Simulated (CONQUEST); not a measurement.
Write the native input for CONQUEST 1.3 that does the following.

```
Task                : single point
Functional          : PBE
Potentials or basis : PseudoDojo NC PBE, SZP, grid cutoff 120 Ha
k mesh              : 7 × 7 × 5
Occupations         : fermi-dirac, width 0.05 eV
Spin                : no spin polarisation
Solver              : diagonalisation
SCF tolerance       : 1e-06
```

Crystal: BAs.

```
As B
1.0
     3.37785    0.00000    0.00000
     0.00000    3.37785    0.00000
     0.00000    0.00000    4.77700
As B
2 2
Direct
  0.00000 0.50000 0.25000
  0.50000 0.00000 0.75000
  0.00000 0.00000 0.00000
  0.50000 0.50000 0.50000
```

One way to write it, as run:

Conquest_input

```
IO.Title BAs
IO.Coordinates coords.dat
IO.FractionalAtomicCoords T
IO.Iprint 2
IO.Iprint_init 1
General.NumberOfSpecies 2
General.PseudopotentialType hamann
AtomMove.TypeOfRun static
AtomMove.FullStress T
Grid.GridCutoff 120
DM.SolutionMethod diagon
Diag.MPMesh T
Diag.GammaCentred T
Diag.MPMeshX 7
Diag.MPMeshY 7
Diag.MPMeshZ 5
Diag.kT 0.00183747
minE.SCTolerance 1e-6
SC.MaxIters 100
IO.AtomChargeOutput T
%block ChemicalSpeciesLabel
1 74.920 As
2 10.810 B
%endblock
```

coords.dat

```
    6.3832096780     0.0000000000     0.0000000000
    0.0000000000     6.3832096780     0.0000000000
    0.0000000000     0.0000000000     9.0272216973
4
  0.0000000000   0.5000000000   0.2500000000 1 T T T
  0.5000000000   0.0000000000   0.7500000000 1 T T T
  0.0000000000   0.0000000000   0.0000000000 2 T T T
  0.5000000000   0.5000000000   0.5000000000 2 T T T
```

Potentials or basis: PseudoDojo NC PBE, SZP, grid cutoff 120 Ha.

Launch:

```sh
$ Conquest
```

It gave:

```json
{
 "Pressure": "10.2 GPa",
 "Band gap on the k mesh": "1.41 eV",
 "Mulliken charges": "As +0.35; B -0.35 e"
}
```

Caveat: the atomic basis is small; Mulliken charges move with the basis; an odd mesh through Γ misses points on the zone boundary, where band edges often lie; the basis of atomic orbitals isn't converged, which shifts pressures, moduli and gaps; the run breaks the cell's symmetry a little.

Run time: 27 s on 1 thread of Intel(R) Xeon(R) Platinum 8488C (Sapphire Rapids), with other jobs on the host, peak memory 0.41 GiB.
